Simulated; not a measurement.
TiH2: strain energy, fitted

TiH2, I4/mmm, a = 3.176 Å, c = 4.140 Å. The structure is a Materials Project entry; whether it is the stable form wasn't checked. The program: PBEsol, PAW, 420 eV, Γ-centred 12×12×8 mesh on 6 atoms, Gaussian smearing 0.10 eV; no spin polarisation. Series: strain along c alone, the other axes held, atoms fixed by symmetry; x is the strain in per cent. y is the free energy over the unstrained cell, V0 = 6.960 Å³/atom.

| x (%) | y (meV/atom) |
| --- | --- |
| -4.5 | ? |
| -3.0 | 3.22 |
| -1.5 | 0.71 |
| 0.0 | 0.00 |
| 1.5 | 0.87 |
| 3.0 | 3.13 |
| 4.5 | 6.65 |

**Question.** Fit y = c2 x² + c3 x³ to the other rows, turn c2 into a modulus, and predict the missing energy.

**Answer.** Least squares on the rows shown. y = 0.3478 x² − 0.003846 x³. In eV per unit strain² c2 is 3.478; this is C33 with relaxed ions (E = ½ C33 V0 ε²): 2 × 3.478 × 160.2 / (6.960) = 160 GPa. The unstrained cell keeps some stress along the strain, worth a slope of 0.07 meV/atom per %, which the form leaves out. With a term in x⁴ added, the coefficient of x² becomes 0.3650, 5 % more, which shows how far this figure hangs on the form. At x = -4.5 the fit asked for gives 7.39 meV/atom. The run gave 7.80 meV/atom, so the fit is 0.41 meV/atom too low, 5.3 % of the span of the series, against an rms of 0.08 meV/atom on the fitted rows. The row lies outside the fitted range. With a term in x⁴ added, a fit to the same known rows predicts 6.92 meV/atom, further off still.

Timing: 7 of the runs behind this (PBEsol single point; inputs of 6 atoms) took 4.3 to 4.6 s of wall time each (median 4.4 s), on one thread (processor not recorded). The program was a development build.
